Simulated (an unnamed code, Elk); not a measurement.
**Do Elk and the unnamed code agree on CaHg (Pm-3m)?**

```xyz
2
Lattice="3.7547 0.0000 0.0000 0.0000 3.7547 0.0000 0.0000 0.0000 3.7547" Properties=species:S:1:pos:R:3 pbc="T T T"
Ca    0.0000    0.0000    0.0000
Hg    1.8773    1.8773    1.8773
```

Cell and positions are as listed in the database, not relaxed. Both programs use PBEsol, scalar-relativistic bands, a 8×8×8 mesh for the density and a 12×12×12 mesh for the levels. Elk 11.2.3 with local patches: APW+lo, RKmax 7.5, extra and conduction local orbitals on the fine mesh. The unnamed code: LAPW with a basis error target of 1 meV/atom.

How do the interband spectra along x compare, as means of ε₂ over windows of 3 eV (independent particles; Gaussian lines of σ = 0.15 eV in the unnamed code, Lorentzian lines of half width 0.19 eV in Elk)?

| window (eV) | Elk | unnamed code | unnamed code/Elk |
| --- | --- | --- | --- |
| 3 to 6 | 3.84 | 3.83 | 1.00 |
| 6 to 9 | 2.08 | 2.03 | 0.97 |
| 9 to 12 | 1.14 | 1.15 | 1.01 |
| 12 to 15 | 0.40 | 0.36 | 0.90 |
| 15 to 18 | 0.55 | 0.55 | 1.00 |
| 18 to 21 | 0.51 | 0.50 | 0.97 |
| 21 to 24 | 0.85 | 0.83 | 0.97 |

Lorentzian tails move some weight between windows, most of all next to a gap or a strong peak.

And the Drude plasma energy along x?

Elk's sum at the mesh points (smearing 0.19 eV) gives 6.00 eV, the unnamed code's at the mesh points (smearing 0.054 eV) 6.42 eV, and a sum over the unnamed code's slopes with each state quadratic over its cell 5.89 eV. Sums at mesh points hang on mesh and smearing, so their spread is mostly sampling and not basis.

Limits of these numbers: no spin-orbit coupling on heavy atoms; filled d bands lie too high at this level, so their transitions start too early; these sums move with the mesh, by several per cent and more for small sheets.

Wall-clock times with 2 atoms in the input: PBEsol band structure in the unnamed code, 97 s on one thread of Arm Neoverse V1. The hosts were shared with other jobs. The unnamed code was a development build.
